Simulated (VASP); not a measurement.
The system is CaIn2.

```xyz
6
Lattice="4.9034 0.0000 0.0000 -2.4517 4.2464 0.0000 0.0000 0.0000 7.8114" Properties=species:S:1:pos:R:3 pbc="T T T"
In    2.4517    1.4155    0.3866
In    0.0000    2.8310    4.2923
In    2.4517    1.4155    3.5191
In    0.0000    2.8310    7.4249
Ca    0.0000    0.0000    1.9529
Ca    0.0000    0.0000    5.8586
```

The cell comes from a database or a generator and needn't be the stable form of this composition.

| Item | Value |
| --- | --- |
| Program | VASP 6.6.1 |
| Task | single point |
| Functional | PBE |
| Potentials or basis | VASP PAW PBE potentials, release 64 (In_d, Ca_sv) |
| Cutoff | 520 eV |
| k mesh | 6 × 6 × 4 |
| Occupations | fermi-dirac, width 0.05 eV |
| Spin | no spin polarisation |

On this cell: pressure 1.0 GPa; largest force 0.040 eV/Å; band gap on the k mesh none (metal or under the smearing width).

The same run follows on a disturbed copy (atoms moved at random, drawn with an rms of 0.05 Å):

```xyz
6
Lattice="4.9034 0.0000 0.0000 -2.4517 4.2464 0.0000 0.0000 0.0000 7.8114" Properties=species:S:1:pos:R:3 pbc="T T T"
In    2.4960    1.4135    0.4390
In   -0.0299    2.8146    4.2792
In    2.4778    1.3945    3.5092
In   -0.0500    2.8596    7.4376
Ca   -0.0483   -0.0447    1.9840
Ca   -0.0095   -0.0239    5.8594
```

**Question.** What changes?

**Answer.** The energy (extrapolated to zero smearing) moves by +8.5 meV/atom; pressure 1.2 GPa; largest force 0.536 eV/Å; band gap on the k mesh none (metal or under the smearing width).

Forces on the atoms (eV/Å):
```
In  -0.483  0.023 -0.231
In   0.250 -0.016  0.060
In  -0.344 -0.021  0.165
In   0.412 -0.180  0.030
Ca   0.255  0.105 -0.088
Ca  -0.089  0.089  0.063
```

Stress tensor (GPa, compression positive):
```
 1.41  0.03  0.01
 0.03  1.59 -0.02
 0.01 -0.02  0.52
```

Cost: of two timed runs behind this (PBE single point; inputs of 6 atoms), the shorter needed 1.8 min of wall time and the longer 5.7 min, on one MPI rank of Intel Xeon Platinum 8488C (Sapphire Rapids). Launch command: `mpirun -np 1 vasp_std > vasp.out`. The hosts were shared with other jobs.
